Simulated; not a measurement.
# SnP: a closer look at a trial structure, part 3 of 3

This session takes a relaxed cell of SnP and sets out to compute bands, density of states and charges, tighten the relaxation, test it by its phonons and get its elastic tensor.

DFT PBE, scalar-relativistic, plane waves, PAW.

### 6 Elastic constants, atoms relaxed

input.yaml

```yaml
crystal:
  lattice:
    - [-1.9341448397, 1.9341448397, 3.0513943491]
    - [1.9341448397, -1.9341448397, 3.0513943491]
    - [1.9341448397, 1.9341448397, -3.0513943491]
  atoms:
    - { symbol: Sn, position: [-0.0019404834, -0.0019404834, 0.0] }
    - { symbol: P, position: [0.4299404834, 0.4299404834, 0.0] }
basis:
  ecutwfc: 420
kpoints:
  mp_grid: { grid: [20, 20, 20] }
hamiltonian:
  xc: pbe
scf:
  occupations: { method: fermi_dirac, width: 0.15 }
output:
  forces: true
  stress: true
  eigenvalues: true
elastic:
  mode: relaxed_ion
  amplitude: 0.005
```

Started as:

```bash
> dft run input.yaml --threads 1 --pin off --max-ram 2560MiB --backend cpu --events-out ev --progress --plain --runs-dir out
```

What it wrote:

```text
Warning: RAYON_NUM_THREADS=1 ignored (pool sized by the plan → 1); use --threads N
band count auto-derived: 15 (N_el = 19.0; filled up to band 10; 14 by the electrons, moments and atoms)
Engine: dft, x86_64-unknown-linux-gnu
Pseudopotentials: kind: paw
Pseudopotential: Sn, paw, valence charge 14, recommended cutoff 420 eV (normal), Sn.paw
Pseudopotential: P, paw, valence charge 5, recommended cutoff 420 eV (normal), P.paw
Functional definition: PBE
  parameter kappa = 0.804
  parameter beta = 0.06672455060314922
  exchange = pbe_x(kappa = kappa, mu = beta*pi^2/3)
  correlation = pbe_c(beta = beta)
Crystal: 2 atoms, lattice volume = 45.660 Å³
Basis set: ecut = 420 eV, 919 PW (Γ), exchange–correlation on 60×60×60 points (8 copies of the dense FFT grid, shifted against one another)
Bands: 15, of which v1, the nominal top of the filled ones, is band 10 counted from 1 (9 counted from 0)
Symmetry: 8 space group operations
Space group: I4mm (ITA 107), of the structure as read, at distance tolerance 3.6e-5 Å
k-points: 641 of 8000 (time reversal used)
Non-local potential: Sn, projectors of the file, l = 0: 2, l = 1: 2, l = 2: 2, l = 3: 2
Non-local potential: P, projectors of the file, l = 0: 2, l = 1: 2, l = 2: 2
PAW form: soft (Blöchl's): semilocal exchange-correlation on the pseudo side does not see the compensation charge
PAW one-centre angular grid: Sn, 590 points (default); XC on 64 Gauss nodes
PAW one-centre angular grid: P, 110 points (default); XC on 64 Gauss nodes
Initial density: superposition of atomic densities (neutral atoms: chi_scale 0, normalization atom), corrected by the library's trained network
Initial wavefunctions: pseudopotential atomic-orbital guess
Functional: x = pbe(κ = 0.804, μ = 0.2195149727645171), c = pbe(β = 0.06672455060314922)
SCF iter   1: F=—  HF=-6779.958872 eV  |F-HF|=—  |Δ(HF+E_count)|=         —  Δρ=1.56e-3  dr2=1.06e-3  ethr=1.77e-3  ⟨swp⟩=5.8  Hψ=57789  notcnv=0
preconditioner: auto → Kerker (q_TF=auto, 2.357 Å⁻¹)  [metal: Δε(μ)=0.015 eV  Ē_g=19.100 eV  σ=0.150 eV  W_gap=0.02  n_scr=14 (ndim 8)  ℏωp=24.0 eV  f_vac=0.000  D(μ)=0.55/eV (n_scr^D=0)]
SCF iter   2: F=—  HF=-6779.958325 eV  |F-HF|=—  |Δ(HF+E_count)|=   5.47e-4  Δρ=8.32e-4  dr2=3.03e-4  ethr=5.60e-6  ⟨swp⟩=2.4  Hψ=21361  notcnv=0
SCF iter   3: F=—  HF=-6779.958304 eV  |F-HF|=—  |Δ(HF+E_count)|=   2.07e-5  Δρ=3.76e-4  dr2=6.53e-5  ethr=1.60e-6  ⟨swp⟩=2.0  Hψ=15782  notcnv=0
SCF iter   4: F=—  HF=-6779.958319 eV  |F-HF|=—  |Δ(HF+E_count)|=   1.43e-5  Δρ=1.19e-4  dr2=4.68e-6  ethr=3.44e-7  ⟨swp⟩=2.7  Hψ=14696  notcnv=0
SCF iter   5: F=—  HF=-6779.958318 eV  |F-HF|=—  |Δ(HF+E_count)|=   9.64e-7  Δρ=1.77e-5  dr2=1.46e-7  ethr=2.46e-8  ⟨swp⟩=2.0  Hψ=15724  notcnv=0
SCF iter   6: F=—  HF=-6779.958318 eV  |F-HF|=—  |Δ(HF+E_count)|=   2.22e-7  Δρ=5.96e-6  dr2=1.19e-8  ethr=7.69e-10  ⟨swp⟩=2.0  Hψ=15982  notcnv=0
SCF iter   7: F=—  HF=-6779.958318 eV  |F-HF|=—  |Δ(HF+E_count)|=   1.35e-9  Δρ=3.00e-6  dr2=3.14e-9  ethr=6.26e-11  ⟨swp⟩=2.2  Hψ=15532  notcnv=0
SCF iter   8: F=—  HF=-6779.958318 eV  |F-HF|=—  |Δ(HF+E_count)|=  5.52e-10  Δρ=9.04e-7  dr2=3.20e-10  ethr=1.65e-11  ⟨swp⟩=2.2  Hψ=15628  notcnv=0
SCF iter   9: F=—  HF=-6779.958318 eV  |F-HF|=—  |Δ(HF+E_count)|=  1.27e-10  Δρ=9.41e-8  dr2=3.57e-12  ethr=1.69e-12  ⟨swp⟩=2.1  Hψ=15910  notcnv=0
SCF iter  10: F=—  HF=-6779.958318 eV  |F-HF|=—  |Δ(HF+E_count)|=  1.00e-11  Δρ=2.11e-8  dr2=3.15e-13  ethr=1.88e-14 (applied; sched 1.00e-12)  ⟨swp⟩=3.0  Hψ=20068  notcnv=0  defer=6
SCF iter  11: F=-6779.958318 eV  HF=-6779.958318 eV  |F-HF|=1.82e-12  |Δ(HF+E_count)|=  9.09e-13  Δρ=6.51e-9  dr2=2.21e-14  ethr=1.00e-12  ⟨swp⟩=5.5  Hψ=34514  notcnv=0
SCF 1 converged in 11 iterations: F = -6779.958318 eV  dr2 = 2.21e-14
Crystal: 2 atoms, lattice volume = 45.203 Å³
Basis set: ecut = 420 eV, 899 PW (Γ), exchange–correlation on 60×60×60 points (8 copies of the dense FFT grid, shifted against one another)
Symmetry: 4 space group operations
k-points: 1166 of 8000 (time reversal used)
Initial density: handed on by an earlier stage of this run
Initial wavefunctions: pseudopotential atomic-orbital guess (no wavefunctions were taken with the density)
iter 1 solved again at ethr=2.07e-4 eV; its pass at ethr=3.10e-3 eV (dr2=3.93e-2 eV) is discarded
SCF iter   1: F=—  HF=-6779.980143 eV  |F-HF|=—  |Δ(HF+E_count)|=         —  Δρ=1.26e-2  dr2=4.30e-2  ethr=2.07e-4  ⟨swp⟩=1.4  Hψ=131316  notcnv=0
preconditioner: auto → Kerker (q_TF=auto, 2.361 Å⁻¹)  [metal: Δε(μ)=0.003 eV  Ē_g=18.928 eV  σ=0.150 eV  W_gap=0.01  n_scr=14 (ndim 8)  ℏωp=24.1 eV  f_vac=0.000  D(μ)=0.54/eV (n_scr^D=0)]
SCF iter   2: F=—  HF=-6779.962038 eV  |F-HF|=—  |Δ(HF+E_count)|=   1.81e-2  Δρ=5.97e-3  dr2=1.09e-2  ethr=2.07e-4  ⟨swp⟩=2.1  Hψ=25178  notcnv=0
SCF iter   3: F=—  HF=-6779.956314 eV  |F-HF|=—  |Δ(HF+E_count)|=   5.72e-3  Δρ=1.04e-3  dr2=5.98e-4  ethr=5.71e-5  ⟨swp⟩=2.3  Hψ=26669  notcnv=0
SCF iter   4: F=—  HF=-6779.956094 eV  |F-HF|=—  |Δ(HF+E_count)|=   2.20e-4  Δρ=2.69e-4  dr2=3.50e-5  ethr=3.15e-6  ⟨swp⟩=2.6  Hψ=29424  notcnv=0
SCF iter   5: F=—  HF=-6779.956092 eV  |F-HF|=—  |Δ(HF+E_count)|=   1.76e-6  Δρ=5.80e-5  dr2=2.29e-6  ethr=1.84e-7  ⟨swp⟩=2.1  Hψ=21769  notcnv=0
SCF iter   6: F=—  HF=-6779.956093 eV  |F-HF|=—  |Δ(HF+E_count)|=   7.42e-7  Δρ=1.57e-5  dr2=1.70e-7  ethr=1.21e-8  ⟨swp⟩=2.4  Hψ=24761  notcnv=0
SCF iter   7: F=—  HF=-6779.956093 eV  |F-HF|=—  |Δ(HF+E_count)|=   1.03e-7  Δρ=4.10e-6  dr2=1.27e-8  ethr=8.95e-10  ⟨swp⟩=2.0  Hψ=23246  notcnv=0
SCF iter   8: F=—  HF=-6779.956093 eV  |F-HF|=—  |Δ(HF+E_count)|=   4.85e-9  Δρ=1.12e-6  dr2=7.88e-10  ethr=6.66e-11  ⟨swp⟩=2.0  Hψ=23361  notcnv=0
SCF iter   9: F=—  HF=-6779.956093 eV  |F-HF|=—  |Δ(HF+E_count)|=  3.13e-10  Δρ=2.62e-7  dr2=4.18e-11  ethr=4.15e-12  ⟨swp⟩=2.2  Hψ=22903  notcnv=0
SCF iter  10: F=—  HF=-6779.956093 eV  |F-HF|=—  |Δ(HF+E_count)|=  2.18e-11  Δρ=6.80e-8  dr2=2.19e-12  ethr=2.20e-13 (applied; sched 1.00e-12)  ⟨swp⟩=2.1  Hψ=24816  notcnv=0
SCF iter  11: F=-6779.956093 eV  HF=-6779.956093 eV  |F-HF|=3.64e-12  |Δ(HF+E_count)|=  1.82e-12  Δρ=1.35e-8  dr2=8.67e-14  ethr=1.00e-12  ⟨swp⟩=3.7  Hψ=73385  notcnv=0
SCF 2 converged in 11 iterations: F = -6779.956093 eV  dr2 = 8.67e-14
relax step   1: F+E_penalty+E_count = -6779.95609323 eV  Δ(F+E_penalty+E_count) = +0.000e0 eV  max|allowed force component| = 1.625e-2 eV/Å  Δτ_max = 0.0000 Å  (11 SCF iters, accepted)
Initial wavefunctions: those handed on with the density
iter 1 solved again at ethr=2.96e-8 eV; its pass at ethr=3.10e-3 eV (dr2=5.63e-6 eV) is discarded
SCF iter   1: F=—  HF=-6779.956120 eV  |F-HF|=—  |Δ(HF+E_count)|=         —  Δρ=1.30e-4  dr2=5.80e-6  ethr=2.96e-8  ⟨swp⟩=2.5  Hψ=106131  notcnv=0
preconditioner: auto → Kerker (q_TF=auto, 2.361 Å⁻¹)  [metal: Δε(μ)=0.009 eV  Ē_g=19.139 eV  σ=0.150 eV  W_gap=0.02  n_scr=14 (ndim 8)  ℏωp=24.1 eV  f_vac=0.000  D(μ)=0.54/eV (n_scr^D=0)]
SCF iter   2: F=—  HF=-6779.956120 eV  |F-HF|=—  |Δ(HF+E_count)|=   4.83e-8  Δρ=7.77e-5  dr2=2.48e-6  ethr=2.96e-8  ⟨swp⟩=1.0  Hψ=17479  notcnv=0
SCF iter   3: F=—  HF=-6779.956118 eV  |F-HF|=—  |Δ(HF+E_count)|=   1.30e-6  Δρ=1.06e-5  dr2=7.46e-8  ethr=1.30e-8  ⟨swp⟩=1.3  Hψ=18414  notcnv=0
SCF iter   4: F=—  HF=-6779.956118 eV  |F-HF|=—  |Δ(HF+E_count)|=   1.36e-7  Δρ=4.56e-6  dr2=8.88e-9  ethr=3.93e-10  ⟨swp⟩=2.9  Hψ=31010  notcnv=0
SCF iter   5: F=—  HF=-6779.956118 eV  |F-HF|=—  |Δ(HF+E_count)|=   4.85e-9  Δρ=1.02e-6  dr2=5.79e-10  ethr=4.68e-11  ⟨swp⟩=3.0  Hψ=29330  notcnv=0
SCF iter   6: F=—  HF=-6779.956118 eV  |F-HF|=—  |Δ(HF+E_count)|=  3.80e-10  Δρ=2.47e-7  dr2=2.73e-11  ethr=3.05e-12  ⟨swp⟩=3.0  Hψ=31967  notcnv=0
SCF iter   7: F=—  HF=-6779.956118 eV  |F-HF|=—  |Δ(HF+E_count)|=  1.64e-11  Δρ=1.01e-7  dr2=4.28e-12  ethr=1.44e-13 (applied; sched 1.00e-12)  ⟨swp⟩=2.2  Hψ=29329  notcnv=0  defer=11
SCF iter   8: F=—  HF=-6779.956118 eV  |F-HF|=—  |Δ(HF+E_count)|=  1.82e-12  Δρ=2.31e-8  dr2=2.86e-13  ethr=2.25e-14 (applied; sched 1.00e-12)  ⟨swp⟩=2.0  Hψ=31067  notcnv=0  defer=11
SCF iter   9: F=-6779.956118 eV  HF=-6779.956118 eV  |F-HF|=1.82e-12  |Δ(HF+E_count)|=  1.82e-12  Δρ=5.59e-9  dr2=1.84e-14  ethr=1.00e-12  ⟨swp⟩=5.0  Hψ=53258  notcnv=0
SCF 3 converged in 9 iterations: F = -6779.956118 eV  dr2 = 1.84e-14
relax step   2: F+E_penalty+E_count = -6779.95611813 eV  Δ(F+E_penalty+E_count) = -2.491e-5 eV  max|allowed force component| = 4.397e-3 eV/Å  Δτ_max = 0.0021 Å  (9 SCF iters, accepted)
SCF iter   1: F=—  HF=-6779.956121 eV  |F-HF|=—  |Δ(HF+E_count)|=         —  Δρ=2.77e-5  dr2=2.64e-7  ethr=1.39e-8  ⟨swp⟩=7.5  Hψ=89211  notcnv=0
preconditioner: auto → Kerker (q_TF=auto, 2.361 Å⁻¹)  [metal: Δε(μ)=0.010 eV  Ē_g=19.138 eV  σ=0.150 eV  W_gap=0.02  n_scr=14 (ndim 8)  ℏωp=24.1 eV  f_vac=0.000  D(μ)=0.54/eV (n_scr^D=0)]
SCF iter   2: F=—  HF=-6779.956120 eV  |F-HF|=—  |Δ(HF+E_count)|=   6.17e-7  Δρ=1.65e-5  dr2=1.12e-7  ethr=1.39e-9  ⟨swp⟩=1.1  Hψ=26924  notcnv=0
SCF iter   3: F=—  HF=-6779.956120 eV  |F-HF|=—  |Δ(HF+E_count)|=   1.94e-8  Δρ=2.26e-6  dr2=3.47e-9  ethr=5.90e-10  ⟨swp⟩=1.8  Hψ=18935  notcnv=0
SCF iter   4: F=—  HF=-6779.956120 eV  |F-HF|=—  |Δ(HF+E_count)|=  2.15e-10  Δρ=9.73e-7  dr2=4.03e-10  ethr=1.83e-11  ⟨swp⟩=2.9  Hψ=31084  notcnv=0
SCF iter   5: F=—  HF=-6779.956120 eV  |F-HF|=—  |Δ(HF+E_count)|=  2.27e-10  Δρ=2.17e-7  dr2=2.57e-11  ethr=2.12e-12  ⟨swp⟩=3.0  Hψ=29417  notcnv=0
SCF iter   6: F=—  HF=-6779.956120 eV  |F-HF|=—  |Δ(HF+E_count)|=  1.27e-11  Δρ=4.72e-8  dr2=9.48e-13  ethr=1.35e-13 (applied; sched 1.00e-12)  ⟨swp⟩=3.0  Hψ=31894  notcnv=0  defer=11
SCF iter   7: F=—  HF=-6779.956120 eV  |F-HF|=—  |Δ(HF+E_count)|=  3.64e-12  Δρ=1.98e-8  dr2=1.67e-13  ethr=1.00e-12  ⟨swp⟩=5.8  Hψ=61962  notcnv=0
SCF iter   8: F=-6779.956120 eV  HF=-6779.956120 eV  |F-HF|=3.64e-12  |Δ(HF+E_count)|=  5.46e-12  Δρ=4.37e-9  dr2=1.08e-14  ethr=1.00e-12  ⟨swp⟩=4.9  Hψ=52234  notcnv=0
SCF 4 converged in 8 iterations: F = -6779.956120 eV  dr2 = 1.08e-14
relax step   3: F+E_penalty+E_count = -6779.95612007 eV  Δ(F+E_penalty+E_count) = -1.934e-6 eV  max|allowed force component| = 4.202e-5 eV/Å  Δτ_max = 0.0004 Å  (8 SCF iters, accepted)
[... from here on, the SCF cycles and remarks between the steps are left out ...]
relax step   1: F+E_penalty+E_count = -6779.95776996 eV  Δ(F+E_penalty+E_count) = +0.000e0 eV  max|allowed force component| = 8.008e-3 eV/Å  Δτ_max = 0.0000 Å  (12 SCF iters, accepted)
relax step   2: F+E_penalty+E_count = -6779.95777650 eV  Δ(F+E_penalty+E_count) = -6.536e-6 eV  max|allowed force component| = 1.304e-4 eV/Å  Δτ_max = 0.0008 Å  (8 SCF iters, accepted)
relax step   3: F+E_penalty+E_count = -6779.95777650 eV  Δ(F+E_penalty+E_count) = -1.721e-9 eV  max|allowed force component| = 6.069e-7 eV/Å  Δτ_max = 0.0000 Å  (5 SCF iters, accepted)
relax step   1: F+E_penalty+E_count = -6779.95777972 eV  Δ(F+E_penalty+E_count) = +0.000e0 eV  max|allowed force component| = 7.788e-3 eV/Å  Δτ_max = 0.0000 Å  (12 SCF iters, accepted)
relax step   2: F+E_penalty+E_count = -6779.95778594 eV  Δ(F+E_penalty+E_count) = -6.222e-6 eV  max|allowed force component| = 1.068e-4 eV/Å  Δτ_max = 0.0008 Å  (8 SCF iters, accepted)
relax step   3: F+E_penalty+E_count = -6779.95778594 eV  Δ(F+E_penalty+E_count) = -1.176e-9 eV  max|allowed force component| = 5.118e-7 eV/Å  Δτ_max = 0.0000 Å  (5 SCF iters, accepted)
relax step   1: F+E_penalty+E_count = -6779.95619199 eV  Δ(F+E_penalty+E_count) = +0.000e0 eV  max|allowed force component| = 1.537e-2 eV/Å  Δτ_max = 0.0000 Å  (12 SCF iters, accepted)
relax step   2: F+E_penalty+E_count = -6779.95621630 eV  Δ(F+E_penalty+E_count) = -2.431e-5 eV  max|allowed force component| = 4.955e-6 eV/Å  Δτ_max = 0.0016 Å  (9 SCF iters, accepted)
relax step   1: F+E_penalty+E_count = -6779.95611800 eV  Δ(F+E_penalty+E_count) = +0.000e0 eV  max|allowed force component| = 1.125e-1 eV/Å  Δτ_max = 0.0000 Å  (12 SCF iters, accepted)
relax step   2: F+E_penalty+E_count = -6779.95730875 eV  Δ(F+E_penalty+E_count) = -1.191e-3 eV  max|allowed force component| = 1.860e-2 eV/Å  Δτ_max = 0.0132 Å  (10 SCF iters, accepted)
relax step   3: F+E_penalty+E_count = -6779.95734604 eV  Δ(F+E_penalty+E_count) = -3.729e-5 eV  max|allowed force component| = 1.277e-3 eV/Å  Δτ_max = 0.0019 Å  (9 SCF iters, accepted)
relax step   4: F+E_penalty+E_count = -6779.95734621 eV  Δ(F+E_penalty+E_count) = -1.736e-7 eV  max|allowed force component| = 1.372e-5 eV/Å  Δτ_max = 0.0001 Å  (6 SCF iters, accepted)
relax step   1: F+E_penalty+E_count = -6779.95777999 eV  Δ(F+E_penalty+E_count) = +0.000e0 eV  max|allowed force component| = 5.444e-2 eV/Å  Δτ_max = 0.0000 Å  (11 SCF iters, accepted)
relax step   2: F+E_penalty+E_count = -6779.95807412 eV  Δ(F+E_penalty+E_count) = -2.941e-4 eV  max|allowed force component| = 3.038e-3 eV/Å  Δτ_max = 0.0058 Å  (10 SCF iters, accepted)
relax step   3: F+E_penalty+E_count = -6779.95807508 eV  Δ(F+E_penalty+E_count) = -9.616e-7 eV  max|allowed force component| = 9.907e-5 eV/Å  Δτ_max = 0.0003 Å  (7 SCF iters, accepted)
relax step   4: F+E_penalty+E_count = -6779.95807508 eV  Δ(F+E_penalty+E_count) = -1.019e-9 eV  max|allowed force component| = 1.754e-7 eV/Å  Δτ_max = 0.0000 Å  (5 SCF iters, accepted)
relax step   1: F+E_penalty+E_count = -6779.95779552 eV  Δ(F+E_penalty+E_count) = +0.000e0 eV  max|allowed force component| = 5.097e-2 eV/Å  Δτ_max = 0.0000 Å  (11 SCF iters, accepted)
relax step   2: F+E_penalty+E_count = -6779.95806843 eV  Δ(F+E_penalty+E_count) = -2.729e-4 eV  max|allowed force component| = 4.883e-5 eV/Å  Δτ_max = 0.0053 Å  (10 SCF iters, accepted)
relax step   1: F+E_penalty+E_count = -6779.95627046 eV  Δ(F+E_penalty+E_count) = +0.000e0 eV  max|allowed force component| = 9.864e-2 eV/Å  Δτ_max = 0.0000 Å  (12 SCF iters, accepted)
relax step   2: F+E_penalty+E_count = -6779.95732055 eV  Δ(F+E_penalty+E_count) = -1.050e-3 eV  max|allowed force component| = 1.850e-3 eV/Å  Δτ_max = 0.0103 Å  (10 SCF iters, accepted)
relax step   3: F+E_penalty+E_count = -6779.95732089 eV  Δ(F+E_penalty+E_count) = -3.411e-7 eV  max|allowed force component| = 1.109e-4 eV/Å  Δτ_max = 0.0002 Å  (7 SCF iters, accepted)
relax step   4: F+E_penalty+E_count = -6779.95732089 eV  Δ(F+E_penalty+E_count) = -7.167e-10 eV  max|allowed force component| = 7.172e-5 eV/Å  Δτ_max = 0.0000 Å  (5 SCF iters, accepted)
relax step   5: F+E_penalty+E_count = -6779.95732089 eV  Δ(F+E_penalty+E_count) = -5.130e-10 eV  max|allowed force component| = 4.006e-8 eV/Å  Δτ_max = 0.0000 Å  (5 SCF iters, accepted)
relax step   1: F+E_penalty+E_count = -6779.95797420 eV  Δ(F+E_penalty+E_count) = +0.000e0 eV  max|allowed force component| = 1.209e-2 eV/Å  Δτ_max = 0.0000 Å  (11 SCF iters, accepted)
relax step   2: F+E_penalty+E_count = -6779.95799696 eV  Δ(F+E_penalty+E_count) = -2.277e-5 eV  max|allowed force component| = 1.612e-3 eV/Å  Δτ_max = 0.0017 Å  (8 SCF iters, accepted)
relax step   3: F+E_penalty+E_count = -6779.95799737 eV  Δ(F+E_penalty+E_count) = -4.114e-7 eV  max|allowed force component| = 1.539e-5 eV/Å  Δτ_max = 0.0003 Å  (7 SCF iters, accepted)
relax step   1: F+E_penalty+E_count = -6779.95823197 eV  Δ(F+E_penalty+E_count) = +0.000e0 eV  max|allowed force component| = 6.046e-3 eV/Å  Δτ_max = 0.0000 Å  (10 SCF iters, accepted)
relax step   2: F+E_penalty+E_count = -6779.95823776 eV  Δ(F+E_penalty+E_count) = -5.792e-6 eV  max|allowed force component| = 4.790e-5 eV/Å  Δτ_max = 0.0010 Å  (8 SCF iters, accepted)
relax step   1: F+E_penalty+E_count = -6779.95823197 eV  Δ(F+E_penalty+E_count) = +0.000e0 eV  max|allowed force component| = 6.046e-3 eV/Å  Δτ_max = 0.0000 Å  (10 SCF iters, accepted)
relax step   2: F+E_penalty+E_count = -6779.95823776 eV  Δ(F+E_penalty+E_count) = -5.792e-6 eV  max|allowed force component| = 7.927e-5 eV/Å  Δτ_max = 0.0010 Å  (8 SCF iters, accepted)
relax step   3: F+E_penalty+E_count = -6779.95823776 eV  Δ(F+E_penalty+E_count) = -5.002e-10 eV  max|allowed force component| = 3.733e-5 eV/Å  Δτ_max = 0.0000 Å  (5 SCF iters, accepted)
relax step   1: F+E_penalty+E_count = -6779.95797420 eV  Δ(F+E_penalty+E_count) = +0.000e0 eV  max|allowed force component| = 1.209e-2 eV/Å  Δτ_max = 0.0000 Å  (11 SCF iters, accepted)
relax step   2: F+E_penalty+E_count = -6779.95799737 eV  Δ(F+E_penalty+E_count) = -2.318e-5 eV  max|allowed force component| = 2.251e-5 eV/Å  Δτ_max = 0.0019 Å  (8 SCF iters, accepted)
relax step   1: F+E_penalty+E_count = -6779.95743083 eV  Δ(F+E_penalty+E_count) = +0.000e0 eV  max|allowed force component| = 9.427e-4 eV/Å  Δτ_max = 0.0000 Å  (10 SCF iters, accepted)
relax step   2: F+E_penalty+E_count = -6779.95743091 eV  Δ(F+E_penalty+E_count) = -8.403e-8 eV  max|allowed force component| = 2.589e-4 eV/Å  Δτ_max = 0.0001 Å  (6 SCF iters, accepted)
relax step   3: F+E_penalty+E_count = -6779.95743092 eV  Δ(F+E_penalty+E_count) = -6.850e-9 eV  max|allowed force component| = 9.494e-8 eV/Å  Δτ_max = 0.0000 Å  (5 SCF iters, accepted)
relax step   1: F+E_penalty+E_count = -6779.95809671 eV  Δ(F+E_penalty+E_count) = +0.000e0 eV  max|allowed force component| = 2.356e-4 eV/Å  Δτ_max = 0.0000 Å  (9 SCF iters, accepted)
relax step   2: F+E_penalty+E_count = -6779.95809671 eV  Δ(F+E_penalty+E_count) = -5.672e-9 eV  max|allowed force component| = 1.786e-7 eV/Å  Δτ_max = 0.0000 Å  (5 SCF iters, accepted)
iter 1 solved again at ethr=1.00e-12 eV; its pass at ethr=3.10e-3 eV (dr2=2.29e-13 eV) is discarded
SCF iter   1: F=—  HF=-6779.958097 eV  |F-HF|=—  |Δ(HF+E_count)|=         —  Δρ=2.42e-8  dr2=2.49e-13  ethr=1.00e-12  ⟨swp⟩=2.4  Hψ=114269  notcnv=0
SCF iter   2: F=-6779.958097 eV  HF=-6779.958097 eV  |F-HF|=1.82e-12  |Δ(HF+E_count)|=   2.83e-8  Δρ=1.39e-8  dr2=7.36e-14  ethr=1.00e-12  ⟨swp⟩=3.7  Hψ=75078  notcnv=0
SCF 56 converged in 2 iterations: F = -6779.958097 eV  dr2 = 7.36e-14
iter 1 solved again at ethr=2.01e-5 eV; its pass at ethr=3.10e-3 eV (dr2=3.82e-3 eV) is discarded
SCF iter   1: F=—  HF=-6779.960115 eV  |F-HF|=—  |Δ(HF+E_count)|=         —  Δρ=3.25e-3  dr2=3.72e-3  ethr=2.01e-5  ⟨swp⟩=2.9  Hψ=145851  notcnv=0
SCF iter   2: F=—  HF=-6779.958839 eV  |F-HF|=—  |Δ(HF+E_count)|=   1.28e-3  Δρ=1.92e-3  dr2=1.46e-3  ethr=1.96e-5  ⟨swp⟩=1.0  Hψ=17495  notcnv=0
SCF iter   3: F=—  HF=-6779.958095 eV  |F-HF|=—  |Δ(HF+E_count)|=   7.45e-4  Δρ=2.05e-4  dr2=1.07e-5  ethr=7.70e-6  ⟨swp⟩=2.3  Hψ=27676  notcnv=0
SCF iter   4: F=—  HF=-6779.958097 eV  |F-HF|=—  |Δ(HF+E_count)|=   1.94e-6  Δρ=4.27e-5  dr2=1.19e-6  ethr=5.63e-8  ⟨swp⟩=2.1  Hψ=22775  notcnv=0
SCF iter   5: F=—  HF=-6779.958097 eV  |F-HF|=—  |Δ(HF+E_count)|=   1.33e-7  Δρ=8.33e-6  dr2=2.58e-8  ethr=6.27e-9  ⟨swp⟩=2.2  Hψ=23747  notcnv=0
SCF iter   6: F=—  HF=-6779.958097 eV  |F-HF|=—  |Δ(HF+E_count)|=   2.46e-8  Δρ=1.77e-6  dr2=1.09e-9  ethr=1.36e-10  ⟨swp⟩=2.8  Hψ=32089  notcnv=0
SCF iter   7: F=—  HF=-6779.958097 eV  |F-HF|=—  |Δ(HF+E_count)|=  6.02e-10  Δρ=4.88e-7  dr2=7.94e-11  ethr=5.74e-12  ⟨swp⟩=2.0  Hψ=28895  notcnv=0
SCF iter   8: F=—  HF=-6779.958097 eV  |F-HF|=—  |Δ(HF+E_count)|=  6.37e-12  Δρ=7.90e-8  dr2=1.33e-12  ethr=4.18e-13 (applied; sched 1.00e-12)  ⟨swp⟩=2.0  Hψ=29577  notcnv=0
SCF iter   9: F=-6779.958097 eV  HF=-6779.958097 eV  |F-HF|=1.82e-12  |Δ(HF+E_count)|=  3.64e-12  Δρ=8.23e-9  dr2=2.23e-14  ethr=1.00e-12  ⟨swp⟩=5.9  Hψ=62966  notcnv=0
SCF 57 converged in 9 iterations: F = -6779.958097 eV  dr2 = 2.23e-14
relax step   1: F+E_penalty+E_count = -6779.95809671 eV  Δ(F+E_penalty+E_count) = +0.000e0 eV  max|allowed force component| = 2.356e-4 eV/Å  Δτ_max = 0.0000 Å  (9 SCF iters, accepted)
```

Run time: 63 min. Hardware: 1 thread of Intel Xeon at 2.70GHz, shared host.

It was stopped at the time limit.

### 7 Outcome

This closing draws on all 3 parts.

| quantity | value |
| --- | --- |
| gap | none (metal) |
| states at the Fermi level | 0.55 per eV per cell |
| Bader charges | Sn +0.84, P -0.84 e |
| optical modes at Γ | 187 to 233 cm⁻¹ |

What this shows: It comes out metallic. Of the projected weight within 0.25 eV of the Fermi level, the largest part is P 3p (38 %) and Sn 5p (33 %). Bader charges reach 0.8 e, so charge transfer in this metal is moderate. No zone-centre mode is imaginary. That tests stability at Γ alone. For a metal these values are sensitive to the k mesh.
